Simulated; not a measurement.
# Cr (P6_3/mmc): a series of runs, part 3 of 3

Earlier steps stand in the parts before.

### 4 Band structure, LDA, collinear spin, ferromagnetic start

input.yaml

```yaml
crystal:
  lattice:
    - [2.714, 0.0, 0.0]
    - [-1.357, 2.3503929459, 0.0]
    - [0.0, 0.0, 4.41]
  atoms:
    - { symbol: Cr, position: [0.6666666667, 0.3333333333, 0.75], spin: 3.0 }
    - { symbol: Cr, position: [0.3333333333, 0.6666666667, 0.25], spin: 3.0 }
hamiltonian:
  xc: lda
  pseudopotentials: { kind: paw }
magnetization:
  spin_polarized: true
kpoints:
  mp_grid: { grid: [11, 11, 6] }
  band_path:
    path:
      - [[0.0, 0.0, 0.0], [0.5, 0.0, 0.0], [0.3333333333, 0.3333333333, 0.0], [0.0, 0.0, 0.0], [0.0, 0.0, 0.5], [0.5, 0.0, 0.5], [0.3333333333, 0.3333333333, 0.5], [0.0, 0.0, 0.5]]
      - [[0.5, 0.0, 0.5], [0.5, 0.0, 0.0]]
      - [[0.3333333333, 0.3333333333, 0.0], [0.3333333333, 0.3333333333, 0.5]]
    npoints: 14
scf:
  occupations: { method: fermi_dirac, width: 0.05 }
  n_extra_bands: 6
output:
  forces: true
  stress: true
  eigenvalues: true
  fatbands: false
```

Potentials or basis: built-in PAW.

Command:

```
dft run input.yaml --threads 2 --pin off --max-ram 5632MiB --backend cpu --events-out ev --progress --plain --runs-dir out
```

What it wrote:

```text
Warning: the band count 20 (scf.n_extra_bands) hosts the net moment |M| = 6.0000 μB (N_el = 28) but caps the reachable moment at 2·n_bands − N_el = 12.0000 μB, below the 21 bands that the automatic rule leaves for it — a moment growing past the seed, or the majority channel's smearing tail, pins there with fewer empty majority states than that count leaves; raise or omit scf.n_extra_bands unless the cap is intended
Warning: RAYON_NUM_THREADS=2 ignored (pool sized by the plan → 2); use --threads N
scf.n_extra_bands = 6 over 14 filled bands (N_el = 28.0): the run solves 20 bands
Engine: dft, x86_64-unknown-linux-gnu
Pseudopotentials: kind: paw
Pseudopotential: Cr, paw, valence charge 14, recommended cutoff 420 eV (normal), Cr.paw
Functional definition: SPW92
  exchange = slater_x
  correlation = pw_c
Crystal: 2 atoms, lattice volume = 28.131 Å³
Basis set: ecut = 420 eV, 549 PW (Γ)
Bands: 20, of which v1, the nominal top of the filled ones, is band 14 counted from 1 (13 counted from 0)
Symmetry: 24 space group operations
Space group: P63/mmc (ITA 194), of the structure as read, at distance tolerance 3.0e-5 Å
Magnetic group: BNS 194.263 (UNI 1493), of the structure as read, at distance tolerance 3.0e-5 Å
k-points: 64 of 726
Non-local potential: Cr, projectors of the file, l = 0: 3, l = 1: 2, l = 2: 3, l = 3: 1
PAW form: soft (Blöchl's): semilocal exchange-correlation on the pseudo side does not see the compensation charge
PAW frozen core: Cr, regenerated for the run's functional, and the local potential with it (the file was generated under x = pbe(κ = 0.804, μ = 0.2195149727645171), c = pbe(β = 0.06672455060314922))
PAW one-centre angular grid: Cr, 590 points (default); XC on 64 Gauss nodes
Initial density: superposition of atomic densities (chi_scale 0.1, normalization cell)
Starting moments: Σ|m| = 6 μB on 2 of 2 sites
Initial wavefunctions: pseudopotential atomic-orbital guess
Functional: x = slater, c = lda
SCF iter   1: F=—  HF=-6649.112405 eV  |F-HF|=—  |Δ(HF+E_count)|=         —  Δρ=2.61e-1 (↑2.61e-1 ↓8.40e-2)  dr2=1.18e1  dr2_m=6.60e0  M=1.731 μB ∫|m|=1.731 μB  β_m=0.30  ethr=3.10e-3  ⟨swp⟩=3.5  Hψ=8981  notcnv=0
Mixer restart at iter 1: flushing history
preconditioner: auto → none  [metal: Δε(μ)=0.017 eV  Ē_g=4.573 eV  σ=0.050 eV  W_gap=0.08  n_scr=8 (ndim 8)  ℏωp=24.3 eV  f_vac=0.000  D(μ)=3.12/eV (n_scr^D=36)  sad-step TF]
SCF iter   2: F=—  HF=-6645.738606 eV  |F-HF|=—  |Δ(HF+E_count)|=    3.37e0  Δρ=1.50e-1 (↑1.50e-1 ↓6.56e-2)  dr2=3.25e0  dr2_m=2.70e0  M=1.888 μB ∫|m|=1.888 μB  β_m=0.49  ethr=3.10e-3  ⟨swp⟩=2.0  Hψ=5839  notcnv=0  defer=51
SCF iter   3: F=—  HF=-6644.366998 eV  |F-HF|=—  |Δ(HF+E_count)|=    1.37e0  Δρ=3.71e-2 (↑3.71e-2 ↓2.49e-2)  dr2=1.43e-1  dr2_m=2.24e-1  M=1.767 μB ∫|m|=1.767 μB  β_m=0.62  ethr=3.10e-3  ⟨swp⟩=2.6  Hψ=4904  notcnv=0  defer=48
SCF iter   4: F=—  HF=-6644.313359 eV  |F-HF|=—  |Δ(HF+E_count)|=   5.36e-2  Δρ=8.54e-3 (↑2.84e-3 ↓8.54e-3)  dr2=1.25e-2  dr2_m=6.95e-3  M=1.495 μB ∫|m|=1.495 μB  β_m=0.81  ethr=5.11e-4  ⟨swp⟩=2.1  Hψ=4912  notcnv=0  defer=29
SCF iter   5: F=—  HF=-6644.333698 eV  |F-HF|=—  |Δ(HF+E_count)|=   2.03e-2  Δρ=5.65e-3 (↑5.65e-3 ↓4.21e-3)  dr2=4.63e-4  dr2_m=6.20e-3  M=1.333 μB ∫|m|=1.334 μB  β_m=0.91  ethr=4.46e-5  ⟨swp⟩=2.5  Hψ=4500  notcnv=0  defer=28
SCF iter   6: F=—  HF=-6644.333224 eV  |F-HF|=—  |Δ(HF+E_count)|=   4.74e-4  Δρ=2.53e-3 (↑2.53e-3 ↓2.07e-3)  dr2=5.20e-5  dr2_m=1.37e-3  M=1.228 μB ∫|m|=1.228 μB  β_m=0.95  ethr=1.65e-6  ⟨swp⟩=2.4  Hψ=4742  notcnv=0  defer=28
SCF iter   7: F=—  HF=-6644.333116 eV  |F-HF|=—  |Δ(HF+E_count)|=   1.08e-4  Δρ=5.54e-4 (↑5.54e-4 ↓1.12e-4)  dr2=6.78e-5  dr2_m=2.11e-5  M=1.120 μB ∫|m|=1.120 μB  β_m=0.86  ethr=1.86e-7  ⟨swp⟩=2.2  Hψ=4467  notcnv=0  defer=28
SCF iter   8: F=—  HF=-6644.333107 eV  |F-HF|=—  |Δ(HF+E_count)|=   9.59e-6  Δρ=2.21e-4 (↑2.21e-4 ↓2.00e-4)  dr2=1.86e-7  dr2_m=1.14e-5  M=1.119 μB ∫|m|=1.119 μB  β_m=0.93  ethr=1.86e-7  ⟨swp⟩=3.0  Hψ=4834  notcnv=0  defer=28
SCF iter   9: F=—  HF=-6644.333106 eV  |F-HF|=—  |Δ(HF+E_count)|=   6.06e-7  Δρ=2.48e-5 (↑2.48e-5 ↓8.80e-6)  dr2=2.29e-7  dr2_m=2.69e-8  M=1.107 μB ∫|m|=1.107 μB  β_m=0.96  ethr=6.63e-10  ⟨swp⟩=2.8  Hψ=4823  notcnv=0  defer=28
SCF iter  10: F=—  HF=-6644.333106 eV  |F-HF|=—  |Δ(HF+E_count)|=   6.58e-8  Δρ=3.41e-6 (↑2.69e-6 ↓3.41e-6)  dr2=2.77e-10  dr2_m=2.31e-9  M=1.107 μB ∫|m|=1.107 μB  β_m=0.98  ethr=6.63e-10  ⟨swp⟩=2.6  Hψ=4266  notcnv=0  defer=28
SCF iter  11: F=-6644.333106 eV  HF=-6644.333106 eV  |F-HF|=2.08e-10  |Δ(HF+E_count)|=  7.55e-10  Δρ=1.18e-6 (↑1.18e-6 ↓5.07e-7)  dr2=2.66e-10  dr2_m=1.29e-10  M=1.107 μB ∫|m|=1.107 μB  ethr=1.00e-12  ⟨swp⟩=1.9  Hψ=8033  notcnv=0
SCF 1 converged in 11 iterations: F = -6644.333106 eV  dr2 = 2.66e-10
NSCF: frozen V_eff on 129 k-points
SCF converged after 11 iterations
Magnetization: 1.1067 μB (14.5534 up, 13.4466 down)
Absolute magnetization: 1.1068 μB (∫|ρ↑−ρ↓|, with the PAW one-centre terms)
Spin contamination: 0.0014 ħ² per cell (⟨S²⟩ above its minimum at these occupations)
Per-site moments (μB) at R_I (Å): [(0.5048616626679335, 1.1158327308725133), (0.5048616626679334, 1.1158327308725133)]
Free energy (F): -6644.333106 eV
Harris-Foulkes:  -6644.333106 eV  (|F-HF|=2.08e-10)
Internal energy: -6644.291747 eV  (E = F + TS)
E sigma→0 (E₀):  -6644.312426 eV
Entropy (-TS):   -0.041359 eV (-20.680 meV/atom)
Fermi energy:    14.866872 eV
--- Per-component energies (eV) ---
  E_band       = -396.312621
  E_kinetic    = 678.928376
  E_local      = -2705.322081  (includes V_loc(G=0)·N_el)
  E_nonlocal   = 165.900670
  E_hartree    = 1146.845039
  E_xc         = -274.115542
  E_vxc        = -351.494149  (∫ρ·V_xc dr)
  E_paw        = -2280.437221  (= ΣΔE_a)
  E_vpaw       = -478.015302  (= ΣTr[D̂ρ^β])
  E_aug_tail   = 0.000727  (compensation charges beyond the density's cutoff)
  E_ewald      = -3376.821965
  E_core_change = 0.730249  (= ΣΔE_core)
  E_smearing   = -0.041359  (= −TS)
  E_closure    = 0.000000  (closes the sum)
  Σ components = -6644.333106   (vs F -6644.333106, Δ=0.00e0)
--- Forces (eV/Å), atoms counted from 1 ---
  atom   1  Cr    -0.00000000     0.00000000     0.00000000
  atom   2  Cr    -0.00000000    -0.00000000     0.00000000
  max |Σ_I F_I| component: 2.78e-17 eV/Å
--- Stress (GPa, compression-positive) ---
      -40.412910       0.000000       0.000000
        0.000000     -40.412910       0.000000
        0.000000       0.000000     -33.954958
  P = ⅓ Tr σ = -38.2603 GPa (-382.603 kbar)
--- Band table (eV; the first three rows and the last of 128) ---
  k-point 0 ↑: bands = ["-56.2120", "-56.1197", "-28.0523", "-27.6747", "-27.6747", "-27.6063", "-27.6063", "-27.5492", "7.8365", "11.4037", "14.3589", "14.3589", "14.3765", "14.7316", "14.7316", "15.1879", "15.1879", "15.4001", "16.4435", "16.4435"]
  k-point 1 ↑: bands = ["-56.2058", "-56.1260", "-28.0194", "-27.6702", "-27.6702", "-27.6109", "-27.6109", "-27.5838", "8.0809", "11.2974", "14.2863", "14.2945", "14.2945", "14.6471", "14.6471", "14.8184", "15.3675", "15.3675", "16.4281", "16.4281"]
  k-point 2 ↑: bands = ["-56.1890", "-56.1429", "-27.9289", "-27.6774", "-27.6577", "-27.6577", "-27.6234", "-27.6234", "8.7781", "10.7857", "14.0400", "14.0651", "14.2396", "14.2396", "14.4626", "14.4626", "15.7345", "15.7345", "16.3310", "16.3310"]
  k-point 63 ↓: bands = ["-55.6008", "-55.6008", "-27.5105", "-27.5105", "-27.3872", "-27.3872", "-27.1776", "-27.1776", "12.8942", "12.8942", "13.5438", "13.5438", "14.0985", "14.0985", "15.6219", "15.6219", "16.9917", "16.9917", "21.0558", "21.0558"]
```

Run time: 10 s. Hardware: 2 threads of Intel Xeon at 2.50GHz (Skylake/Cascade Lake), shared host; peak memory 0.37 GiB.

What came out:

```yaml
Free_energy: -6644.3331 eV
Pressure: -38.3 GPa
Band_gap_on_the_k_mesh: none (metal or under the smearing width)
Net_moment: 1.11 μB per cell
Absolute_moment: 1.11 μB per cell
Site_moments: Cr +0.50 μB
```

Levels at the corners of the path, in eV from the Fermi level:
Spin up:
```csv
point,band 11,band 12,band 13,band 14,band 15,band 16,band 17,band 18
Γ,-0.51,-0.51,-0.49,-0.14,-0.14,0.32,0.32,0.53
M,-2.72,-1.02,-0.65,-0.54,-0.09,1.74,1.85,1.91
K,-2.16,-1.99,-0.88,-0.88,0.15,1.47,1.47,1.57
Γ,-0.51,-0.51,-0.49,-0.14,-0.14,0.32,0.32,0.53
A,-0.99,-0.99,-0.57,-0.57,-0.57,-0.57,1.23,1.23
L,-1.88,-1.88,0.42,0.42,0.85,0.85,1.84,1.84
H,-2.00,-2.00,-1.12,-1.12,0.27,0.27,1.67,1.67
A,-0.99,-0.99,-0.57,-0.57,-0.57,-0.57,1.23,1.23
L,-1.88,-1.88,0.42,0.42,0.85,0.85,1.84,1.84
M,-2.72,-1.02,-0.65,-0.54,-0.09,1.74,1.85,1.91
K,-2.16,-1.99,-0.88,-0.88,0.15,1.47,1.47,1.57
H,-2.00,-2.00,-1.12,-1.12,0.27,0.27,1.67,1.67
```
Spin down:
| point | band 11 | band 12 | band 13 | band 14 | band 15 | band 16 | band 17 | band 18 |
| --- | --- | --- | --- | --- | --- | --- | --- | --- |
| Γ | -0.10 | -0.08 | -0.08 | 0.30 | 0.30 | 0.74 | 0.78 | 0.78 |
| M | -2.35 | -0.76 | -0.21 | -0.13 | 0.30 | 2.22 | 2.34 | 2.39 |
| K | -1.83 | -1.65 | -0.47 | -0.47 | 0.58 | 1.91 | 1.91 | 2.06 |
| Γ | -0.10 | -0.08 | -0.08 | 0.30 | 0.30 | 0.74 | 0.78 | 0.78 |
| A | -0.64 | -0.64 | -0.13 | -0.13 | -0.13 | -0.13 | 1.70 | 1.70 |
| L | -1.50 | -1.50 | 0.88 | 0.88 | 1.17 | 1.17 | 2.32 | 2.32 |
| H | -1.63 | -1.63 | -0.77 | -0.77 | 0.72 | 0.72 | 2.11 | 2.11 |
| A | -0.64 | -0.64 | -0.13 | -0.13 | -0.13 | -0.13 | 1.70 | 1.70 |
| L | -1.50 | -1.50 | 0.88 | 0.88 | 1.17 | 1.17 | 2.32 | 2.32 |
| M | -2.35 | -0.76 | -0.21 | -0.13 | 0.30 | 2.22 | 2.34 | 2.39 |
| K | -1.83 | -1.65 | -0.47 | -0.47 | 0.58 | 1.91 | 1.91 | 2.06 |
| H | -1.63 | -1.63 | -0.77 | -0.77 | 0.72 | 0.72 | 2.11 | 2.11 |

Caveat: the pressure on the cell as given is tens of GPa; the PAW data sets come from PBE, with cores solved anew for the run's functional, which leaves a small shift of forces and pressure.

### 5 Band structure, PBEsol, collinear spin, ferromagnetic start

input.yaml, as its differences from that of step 4:

```diff
@@ -9,3 +9,3 @@
 hamiltonian:
-  xc: lda
+  xc: pbesol
   pseudopotentials: { kind: paw }
```

Command:

```
dft run input.yaml --threads 2 --pin off --max-ram 5632MiB --backend cpu --events-out ev --progress --plain --runs-dir out
```

Wall time 26 s (2 threads of Intel Xeon at 2.50GHz (Skylake/Cascade Lake), shared host); peak memory 0.51 GiB.

The run converged. Its results:

```
Free energy            : -6696.8165 eV
Pressure               : -32.1 GPa
Band gap on the k mesh : none (metal or under the smearing width)
Net moment             : 1.64 μB per cell
Absolute moment        : 1.64 μB per cell
Site moments           : Cr +0.75 μB
```

Stress tensor (GPa, compression positive):
```
-33.71   0.00   0.00
  0.00 -33.71   0.00
  0.00   0.00 -28.99
```

Levels at the corners of the path, in eV from the Fermi level:
Spin up:
| point | band 12 | band 13 | band 14 | band 15 | band 16 | band 17 | band 18 | band 19 |
| --- | --- | --- | --- | --- | --- | --- | --- | --- |
| Γ | -0.64 | -0.60 | -0.27 | -0.27 | 0.19 | 0.19 | 0.37 | 1.44 |
| M | -1.17 | -0.78 | -0.68 | -0.21 | 1.60 | 1.71 | 1.77 | 2.98 |
| K | -2.13 | -1.02 | -1.02 | 0.01 | 1.35 | 1.35 | 1.44 | 5.33 |
| Γ | -0.64 | -0.60 | -0.27 | -0.27 | 0.19 | 0.19 | 0.37 | 1.44 |
| A | -1.10 | -0.70 | -0.70 | -0.70 | -0.70 | 1.09 | 1.09 | 1.09 |
| L | -2.00 | 0.29 | 0.29 | 0.72 | 0.72 | 1.71 | 1.71 | 2.55 |
| H | -2.12 | -1.25 | -1.25 | 0.14 | 0.14 | 1.55 | 1.55 | 6.26 |
| A | -1.10 | -0.70 | -0.70 | -0.70 | -0.70 | 1.09 | 1.09 | 1.09 |
| L | -2.00 | 0.29 | 0.29 | 0.72 | 0.72 | 1.71 | 1.71 | 2.55 |
| M | -1.17 | -0.78 | -0.68 | -0.21 | 1.60 | 1.71 | 1.77 | 2.98 |
| K | -2.13 | -1.02 | -1.02 | 0.01 | 1.35 | 1.35 | 1.44 | 5.33 |
| H | -2.12 | -1.25 | -1.25 | 0.14 | 0.14 | 1.55 | 1.55 | 6.26 |
Spin down:
| point | band 10 | band 11 | band 12 | band 13 | band 14 | band 15 | band 16 | band 17 | band 18 | band 19 |
| --- | --- | --- | --- | --- | --- | --- | --- | --- | --- | --- |
| Γ | -3.13 | -0.01 | 0.05 | 0.05 | 0.44 | 0.44 | 0.65 | 0.93 | 0.93 | 2.21 |
| M | -2.60 | -2.28 | -0.78 | -0.07 | -0.03 | 0.39 | 2.36 | 2.50 | 2.53 | 3.56 |
| K | -1.80 | -1.80 | -1.61 | -0.36 | -0.36 | 0.71 | 2.02 | 2.02 | 2.21 | 5.85 |
| Γ | -3.13 | -0.01 | 0.05 | 0.05 | 0.44 | 0.44 | 0.65 | 0.93 | 0.93 | 2.21 |
| A | -4.90 | -0.58 | -0.58 | 0.00 | 0.00 | 0.00 | 0.00 | 1.85 | 1.85 | 1.85 |
| L | -2.93 | -1.42 | -1.42 | 1.02 | 1.02 | 1.17 | 1.17 | 2.46 | 2.46 | 3.10 |
| H | -1.59 | -1.54 | -1.54 | -0.72 | -0.72 | 0.86 | 0.86 | 2.22 | 2.22 | 6.76 |
| A | -4.90 | -0.58 | -0.58 | 0.00 | 0.00 | 0.00 | 0.00 | 1.85 | 1.85 | 1.85 |
| L | -2.93 | -1.42 | -1.42 | 1.02 | 1.02 | 1.17 | 1.17 | 2.46 | 2.46 | 3.10 |
| M | -2.60 | -2.28 | -0.78 | -0.07 | -0.03 | 0.39 | 2.36 | 2.50 | 2.53 | 3.56 |
| K | -1.80 | -1.80 | -1.61 | -0.36 | -0.36 | 0.71 | 2.02 | 2.02 | 2.21 | 5.85 |
| H | -1.59 | -1.54 | -1.54 | -0.72 | -0.72 | 0.86 | 0.86 | 2.22 | 2.22 | 6.76 |

Caveat: the pressure on the cell as given is tens of GPa; the PAW data sets come from PBE, with cores solved anew for the run's functional, which leaves a small shift of forces and pressure.

### 6 The runs side by side

| task | level | k mesh | points for each segment of the path | gap on the mesh (eV) | pressure (GPa) | moment (μB) |
| --- | --- | --- | --- | --- | --- | --- |
| phonons | PBE | 8 × 8 × 5 | - | none | - | 1.88 |
| band structure | PBE | 11 × 11 × 6 | 14 | none | -25.5 | 1.72 |
| band structure | LDA | 11 × 11 × 6 | 14 | none | -38.3 | 1.11 |
| band structure | PBEsol | 11 × 11 × 6 | 14 | none | -32.1 | 1.64 |

Alike in all rows: potentials or basis built-in PAW; spin collinear, ferromagnetic start; cell as given; cutoff (eV) 420; smearing fermi-dirac 0.05 eV.

Every run on the cell as given and a fine mesh finds a metal. The pressure there spans -38.3 GPa (LDA) to -25.5 GPa (PBE); a positive pressure means that this level wants a larger cell, a negative one a smaller.

Caveats: the pressure on the cell as given is tens of GPa (some runs); the PAW data sets come from PBE, with cores solved anew for the run's functional, which leaves a small shift of forces and pressure (some runs); some modes are imaginary (some runs); so large a pressure means that the cell lies far from this level's equilibrium, or that cutoff or potentials fall short (some runs).

Absolute energies hang on the potentials; compare differences alone.
